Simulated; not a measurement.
# Bands of TiRu

```
CELL_PARAMETERS angstrom
3.06700 0.00000 0.00000
0.00000 3.06700 0.00000
0.00000 0.00000 3.06700
ATOMIC_POSITIONS crystal
Ti 0.50000 0.50000 0.50000
Ru 0.00000 0.00000 0.00000
```

Atom numbers follow the list: Ti1, Ru2.

The conventional cell has a = 3.067 Å, b = 3.067 Å, c = 3.067 Å, α = 90.00°, β = 90.00°, γ = 90.00°. Around Ti (atom 1) lie 8 Ru at 2.66 Å. Around Ru (atom 2) lie 8 Ti at 2.66 Å.

The cell is COD entry 1527977, as deposited and not checked against the literature; nothing was relaxed.

Computed with DFT, PBE, all-electron LAPW, scalar-relativistic.

Settings: a Γ-centred 12×12×12 k mesh, Fermi–Dirac smearing of 0.05 eV, basis error target 0.5 meV/atom, no spin polarisation.

Points in fractions of the reciprocal vectors of this cell: Γ (0, 0, 0), X (0, 0.5, 0), M (0.5, 0.5, 0), R (0.5, 0.5, 0.5). The path joins them by straight lines in the order Γ–X–M–Γ–R–X–R–M; legs that retrace an earlier one aren't tabulated. Energies are in eV from the Fermi level.

(1) List the levels at X between -5 and 1.5 eV.

(2) List the levels at Γ between -5 and 1.5 eV.

(3) List the levels at R between -5 and 1.5 eV.

(4) What is the band gap?

## Answers

(1) -4.36, -3.41, -3.17, -1.77 (×2), -0.94, -0.58, 0.62 (×2).

(2) -4.97 (×2), -1.52 (×3), 1.49 (×2).

(3) -3.48 (×3), -1.46 (×3), 0.55 (×2).

(4) none: bands cross the Fermi level, a metal.

Time and hardware: the run behind this (2 atoms in its input) took 43 s of wall time on one thread of Arm Neoverse V1, with a peak memory of 0.46 GiB. Launch command: `dft run input.yaml --threads 1 --pin off --max-ram 2048MiB --backend cpu --events-out ev --progress --plain --runs-dir out`. The host was shared, so the time is rough. The program was a development build.
